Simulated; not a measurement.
Crystal: EuCo2P2.

```
Eu Co P
1.0
    -1.89076    1.89076    5.43496
     1.89076   -1.89076    5.43496
     1.89076    1.89076   -5.43496
Eu Co P
1 2 2
Direct
  0.00000 0.00000 0.00000
  0.25000 0.75000 0.50000
  0.75000 0.25000 0.50000
  0.35210 0.35210 0.00000
  0.64790 0.64790 0.00000
```

The cell is a database's computed one.

- Program: an electronic-structure code
- Task: relaxation of cell and atoms
- Functional: revPBE
- Dispersion: D3(BJ)
- Potentials or basis: built-in PAW
- Cutoff: 420 eV (not typed: the program's choice for these potentials)
- k mesh: 10 × 10 × 10
- Occupations: fermi-dirac, width 0.05 eV
- Spin: collinear spin, ferromagnetic start
- Starting moments: [7.0, 2.0, 2.0, 0.0, 0.0] μB

At the start: volume 15.54 Å³/atom.

How do energy, volume and symmetry change on relaxing?

It ends after 10 steps and the volume is 13.69 Å³/atom (-12.0 %); space group I4/mmm (No. 139, to 0.05 Å); moment 7.86 μB per cell.

The path:
```
step  energy change (eV)  largest force (eV/Å)  volume (Å³)
   1              0.0000                0.6665        77.72
   2             -0.2050                0.2048        71.03
   3             -0.2353                0.2052        69.54
   4             -0.2856                0.2486        68.25
   5             -0.3052                0.0655        69.48
   6             -0.3128                0.0192        68.36
   7             -0.3134                0.0059        68.44
   8             -0.3097                0.0059        68.44
   9             -0.3097                0.0003        68.43
  10             -0.3097                0.0002        68.43
```

Final structure:
```
CELL_PARAMETERS angstrom
-1.89928 1.89928 4.74225
1.89928 -1.89928 4.74225
1.89928 1.89928 -4.74225
ATOMIC_POSITIONS crystal
Eu 0.00000 0.00000 0.00000
Co 0.25000 0.75000 0.50000
Co 0.75000 0.25000 0.50000
P 0.37107 0.37107 0.00000
P 0.62893 0.62893 0.00000
```

Caveat: the plane-wave basis is chosen anew once the cell has moved, so the energies of steps on either side of that aren't comparable; without U or exact exchange the f levels are misplaced, which can close gaps and shift moments and volumes; the PAW data sets come from PBE, with cores solved anew for the run's functional, which leaves a small shift of forces and pressure.

Time and hardware: the revPBE+D3(BJ) cell relaxation behind this (5 atoms in its input) took 5.5 min (wall time) on 2 threads of Arm Neoverse V1, with a peak memory of 0.97 GiB. Launch command: `dft run input.yaml --threads 2 --pin off --max-ram 5632MiB --backend cpu --events-out ev --progress --plain --runs-dir out`. The host was shared with other jobs. The program was a development build.
